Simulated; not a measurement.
LuNi₃ (Pm-3m): the volume from the results

The reference geometry is a structure from the Materials Project; nothing is relaxed.

Functional, mesh and filling: PBE, 9×9×9 k mesh, Fermi–Dirac smearing of 0.05 eV. PAW means the program on its default frozen-core files. Site moments are integrated in spheres about the atoms.

The run was typed so:

```yaml
crystal:
  lattice:
    - [3.790145, 0.0, 0.0]
    - [0.0, 3.790145, 0.0]
    - [0.0, 0.0, 3.790145]
  atoms:
    - { symbol: Lu, position: [0.0, 0.0, 0.0] }
    - { symbol: Ni, position: [0.0, 0.5, 0.5], spin: 1.5 }
    - { symbol: Ni, position: [0.5, 0.0, 0.5], spin: 1.5 }
    - { symbol: Ni, position: [0.5, 0.5, 0.0], spin: 1.5 }
magnetization:
  spin_polarized: true
kpoints:
  mp_grid: { grid: [9, 9, 9] }
scf:
  occupations: { method: fermi_dirac, width: 0.05 }
hamiltonian:
  xc: pbe
  pseudopotentials: { kind: paw }
output:
  forces: true
  stress: true
  eigenvalues: true
  populations: true
```

Command: `dft run input.yaml --threads 2 --pin off --max-ram 6144MiB --backend cpu --events-out ev --progress --plain --runs-dir out`

The cell is scaled evenly, and every run starts from the same moments. Some of the runs:

| V/V₀ | cell moment (μB) | largest site moment (μB) | F − F(V₀) (meV/atom) |
| --- | --- | --- | --- |
| 0.86 | 0.41 | 0.16 | 185 |
| 1.04 | 0.51 | 0.21 | 1 |
| 1.1 | 0.52 | 0.21 | 31 |

Problem. Another run of the series gave cell moment (μB) = 0.53, largest site moment (μB) = 0.22, F − F(V₀) (meV/atom) = 203. At which V/V₀ was it made?
A. 0.8
B. 1.25
C. 0.92
D. 0.74
E. 0.66
F. 0.96

Solution. B. V/V₀ = 1.25.

Problem. Another run of the series gave cell moment (μB) = 0.00, largest site moment (μB) = 0.00, F − F(V₀) (meV/atom) = 1554. At which V/V₀ was it made?
A. 0.74
B. 1.25
C. 0.96
D. 0.92
E. 0.66
F. 0.8

Solution. E. V/V₀ = 0.66.

The whole series:

```json
{"V/V₀": "0.66", "cell moment (μB)": "0.00", "largest site moment (μB)": "0.00", "F − F(V₀) (meV/atom)": "1554"}
{"V/V₀": "0.74", "cell moment (μB)": "0.12", "largest site moment (μB)": "0.05", "F − F(V₀) (meV/atom)": "759"}
{"V/V₀": "0.8", "cell moment (μB)": "0.34", "largest site moment (μB)": "0.13", "F − F(V₀) (meV/atom)": "404"}
{"V/V₀": "0.86", "cell moment (μB)": "0.41", "largest site moment (μB)": "0.16", "F − F(V₀) (meV/atom)": "185"}
{"V/V₀": "0.92", "cell moment (μB)": "0.45", "largest site moment (μB)": "0.18", "F − F(V₀) (meV/atom)": "62"}
{"V/V₀": "0.96", "cell moment (μB)": "0.48", "largest site moment (μB)": "0.19", "F − F(V₀) (meV/atom)": "19"}
{"V/V₀": "1", "cell moment (μB)": "0.50", "largest site moment (μB)": "0.20", "F − F(V₀) (meV/atom)": "0"}
{"V/V₀": "1.04", "cell moment (μB)": "0.51", "largest site moment (μB)": "0.21", "F − F(V₀) (meV/atom)": "1"}
{"V/V₀": "1.1", "cell moment (μB)": "0.52", "largest site moment (μB)": "0.21", "F − F(V₀) (meV/atom)": "31"}
{"V/V₀": "1.25", "cell moment (μB)": "0.53", "largest site moment (μB)": "0.22", "F − F(V₀) (meV/atom)": "203"}
```

Under strong compression frozen cores are worth checking against an all-electron run. Spin–orbit coupling is left out although heavy atoms are present. None of this fixes the real material's magnetic order: only patterns that fit the cell were computed, at zero temperature, with a functional that can overstate moments.

Run times: 10 timed runs behind this (inputs of 4 atoms) took 45 to 58 s of wall time each (median 49 s), on 2 threads of Intel Xeon at 2.5 GHz (Skylake/Cascade Lake). The hosts were shared, and the program was a development build.
